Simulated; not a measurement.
Crystal: InPt3 (Yixunite).

```xyz
4
Lattice="3.9880 0.0000 0.0000 0.0000 3.9880 0.0000 0.0000 0.0000 3.9880" Properties=species:S:1:pos:R:3 pbc="T T T"
Pt    1.9940    0.0000    1.9940
Pt    0.0000    1.9940    1.9940
Pt    1.9940    1.9940    0.0000
In    0.0000    0.0000    0.0000
```

```yaml
Program: an electronic-structure code
Task: single point
Functional: PBE
Potentials_or_basis: built-in PAW
Cutoff: "420 eV (not typed: the program's choice for these potentials)"
k_mesh: 7 × 7 × 7
Occupations: fermi-dirac, width 0.05 eV
Spin: no spin polarisation
```

On this cell: pressure 10.2 GPa; largest force zero by symmetry; band gap on the k mesh none (metal or under the smearing width).

The same run follows on a disturbed copy (atoms moved at random, drawn with an rms of 0.05 Å):

```xyz
4
Lattice="3.9880 0.0000 0.0000 0.0000 3.9880 0.0000 0.0000 0.0000 3.9880" Properties=species:S:1:pos:R:3 pbc="T T T"
Pt    2.0181   -0.0406    2.0302
Pt   -0.0125    1.9883    2.0299
Pt    2.0003    1.9957    0.0241
In    0.0151   -0.0080   -0.0469
```

Q: What does the disturbed cell give?

A: The energy (extrapolated to zero smearing) moves by +11.9 meV/atom; pressure 10.7 GPa; largest force 0.780 eV/Å; band gap on the k mesh none (metal or under the smearing width).

Forces in eV/Å, atoms in the order of the input:
```
Pt  -0.257  0.447 -0.526
Pt   0.314 -0.257 -0.522
Pt  -0.109 -0.313  0.280
In   0.052  0.122  0.769
```

Stress tensor (GPa, compression positive):
```
10.69 -0.12  0.07
-0.12 10.73 -0.02
 0.07 -0.02 10.69
```

Run times: of two timed runs behind this (PBE single point; inputs of 4 atoms), the shorter took 1.7 s of wall time and the longer 32 s, on 2 threads of Arm Neoverse V1. Launch command: `dft run input.yaml --threads 2 --pin off --max-ram 5120MiB --backend cpu --events-out ev --progress --plain --runs-dir out`. The hosts were shared, and the program was a development build.
